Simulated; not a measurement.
# MgB₂H₈, one structure, two calculations

Cell: a Materials Project structure (computed, not necessarily an observed phase).

Space group P-4n2 (No. 118); a = 5.6210, c = 5.9485 Å.

```
site  Wyckoff  site symmetry       x       y       z
  Mg       2a           -4..  0.0000  0.0000  0.0000
   B       4f            ..2  0.7501  0.2501  0.7500
  H7       8i              1  0.7179  0.4602  0.7889
 H11       8i              1  0.6733  0.1385  0.9102
```

One atom of each set is listed.

First run. The numbers come from a DFT calculation (PBE, plane waves and PAW, scalar-relativistic, 420 eV cutoff, Γ-centred 5×5×5 k-points, Fermi–Dirac smearing 0.02 eV).

```json
{"site": "Mg", "V_zz (10²¹ V/m²)": "-0.096", "η": "0.00"}
{"site": "B", "V_zz (10²¹ V/m²)": "0.40", "η": "0.08"}
{"site": "H7", "V_zz (10²¹ V/m²)": "1.79", "η": "0.18"}
{"site": "H11", "V_zz (10²¹ V/m²)": "1.75", "η": "0.21"}
```

Second run. The same atoms and settings, except that the functional is r2SCAN and the cutoff is 500 eV.

Problem. Given the first result, estimate the second.

Solution. 

```
site    V_zz     η  change of V_zz
  Mg  -0.079  0.00           +0.02
   B    0.35  0.09           -0.05
  H7    1.78  0.19           -0.01
 H11    1.75  0.21            0.00
```

The largest change of V_zz is on B, from 0.40 to 0.35.

The lattice is static: at room temperature BH₄ may turn and average the couplings of its hydrogen.

Run times: of two timed runs behind this (inputs of 22 atoms), the shorter took 8.8 s of wall time and the longer 16 s, on one thread of Intel Xeon 6975P-C (Granite Rapids). Launch command: `dft run input.yaml --threads 1 --pin off --max-ram 2560MiB --backend cpu --events-out ev --progress --plain --runs-dir out`. The hosts were shared with other jobs. The program was a development build.
